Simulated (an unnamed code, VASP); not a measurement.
NiO2: VASP beside the unnamed code

```
Ni O
1.0
     2.45384   -1.41637    0.00000
     2.45384    1.41637    0.00000
    -1.61797    0.00000    4.55528
Ni O
1 2
Direct
  0.00000 0.00000 0.00000
  0.26200 0.26200 0.76900
  0.73800 0.73800 0.23100
```

Change from the starting cell: volume scaled by 1.02.

Alike in both runs: task single point; functional PBEsol; k mesh 11 × 11 × 6; occupations fermi-dirac, width 0.05 eV; collinear spin, ferromagnetic start.

```csv
,VASP,unnamed code
version,VASP 6.6.1,unnamed code
potentials or method,"VASP PAW PBE potentials, release 64 (Ni, O)",unnamed-code PAW
plane-wave cutoff (eV),520,420
valence electrons in the cell,22,30
```

The unnamed code gave:

* gap on the k mesh at the Fermi level (eV): 0.66
* least direct gap on the mesh (eV): 0.80
* pressure (GPa): -20.0
* largest component of the traceless stress (GPa): 2.78
* rms of the force components (eV/Å): 1.077
* net moment per atom (μB): 0.00

**Question.** Which values does VASP return?

**Answer.** gap on the k mesh at the Fermi level (eV): 0.63; least direct gap on the mesh (eV): 0.78; pressure (GPa): -19.6; largest component of the traceless stress (GPa): 2.90; rms of the force components (eV/Å): 1.044; net moment per atom (μB): 0.00.

Atom by atom the forces differ by 0.033 eV/Å (rms over components). The functional is the same, so the differences come from potentials, cutoffs and numerics. The two sets of potentials don't hold the same shells in valence.

Caveats: the PAW data sets were made with another functional, which shifts forces and pressure a little (VASP); an odd mesh through Γ misses points on the zone boundary, where band edges often lie (VASP); odd divisions of the mesh miss points on the zone boundary, where band edges often lie, so the gap on the mesh can be too wide (unnamed code); the pressure holds a Pulay correction of +0.9 GPa for the finite cutoff (unnamed code); the PAW data sets come from PBE, with cores solved anew for the run's functional, which leaves a small shift of forces and pressure (unnamed code); forces of over 1 eV/Å show positions far from the minimum, so gaps and moduli don't describe the material at rest (unnamed code); the starting moments weren't kept (unnamed code).

Time and hardware:

- unnamed code: 20 s of wall time on 1 thread of an Intel Xeon at 2.3 GHz, started by `dft run input.yaml --threads 1 --pin off --max-ram 3584MiB --backend cpu --events-out ev --progress --plain --runs-dir out`.

Each run was timed once on a host shared with other jobs, which can slow it. A time includes anything else that the run computed. The unnamed code was a development build.
